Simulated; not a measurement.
Level of theory: DFT PBE, scalar-relativistic, plane waves, PAW. All cells share a 420 eV cutoff and Γ-centred k meshes spaced at most about 0.3 Å⁻¹ (about 0.25 or finer for metals, 2π included). No spin polarisation.

Each guess is relaxed in cell and atoms at zero pressure, on a coarse mesh first where it starts far from rest and then on a converged one. The steps can't lower the symmetry of the start, but it can rise. Energies are static (0 K, no zero-point motion).

Two unrelaxed guesses for PtS₂:

A.

```yaml
crystal:
  lattice:
    - [-3.23566, 3.23566, 2.60937]
    - [3.23566, -3.23566, 2.60937]
    - [3.23566, 3.23566, -2.60937]
  atoms:
    - { symbol: Pt, position: [0.75000, 0.75000, 0.00000] }
    - { symbol: Pt, position: [0.25000, 0.25000, 0.00000] }
    - { symbol: S, position: [0.66141, 0.16141, 0.82283] }
    - { symbol: S, position: [0.33859, 0.83859, 0.17717] }
    - { symbol: S, position: [0.83859, 0.66141, 0.50000] }
    - { symbol: S, position: [0.16141, 0.33859, 0.50000] }
```

B.

```yaml
crystal:
  lattice:
    - [3.88155, 0.00000, 0.00000]
    - [0.00000, 3.88155, 0.00000]
    - [0.00000, 0.00000, 8.76455]
  atoms:
    - { symbol: Pt, position: [0.50000, 0.00000, 0.00000] }
    - { symbol: Pt, position: [0.00000, 0.50000, 0.50000] }
    - { symbol: S, position: [0.50000, 0.50000, 0.89385] }
    - { symbol: S, position: [0.50000, 0.50000, 0.60615] }
    - { symbol: S, position: [0.50000, 0.50000, 0.10615] }
    - { symbol: S, position: [0.50000, 0.50000, 0.39385] }
```

Question: Do they relax into the same structure? If not, which is lower?

Answer: No. B ends lower, by 0.41 eV/atom. A: I4/mcm at 18.2 Å³/atom → I4/mcm at 16.7 Å³/atom; B: P4_2/mmc at 22.0 Å³/atom → P4_2/mmc at 22.6 Å³/atom. Counting S atoms around Pt (those within 1.25 times the shortest such distance or 1.15 times the sum of covalent radii), the end of A has Pt 8 and the end of B has Pt 4. The end of A and the end of B both hold S–S pairs. End of A. Conventional cell: a = 5.639 Å, c = 6.306 Å. Around Pt lie 8 S at 2.72 Å and 2 Pt at 3.15 Å; S has 1 S at 2.07 Å and 4 Pt at 2.72 Å. End of B. Conventional cell: a = 3.737 Å, c = 9.701 Å. Pt is surrounded by 4 S at 2.34 Å; around S lie 1 S at 2.02 Å and 2 Pt at 2.34 Å.

Ends held by symmetry can be saddle points. Neither end is the lowest form computed: that has the cadmium iodide type, space group P-3m1 (No. 164), is reached from a cell as deposited in COD and lies 0.41 eV/atom below the better end. Even the lowest of the cells shown lies +0.04 eV/atom against the elements. These runs have no spin–orbit coupling, which can matter for Pt. Some candidate types were left out of the draw beforehand, so a known form may be missing.
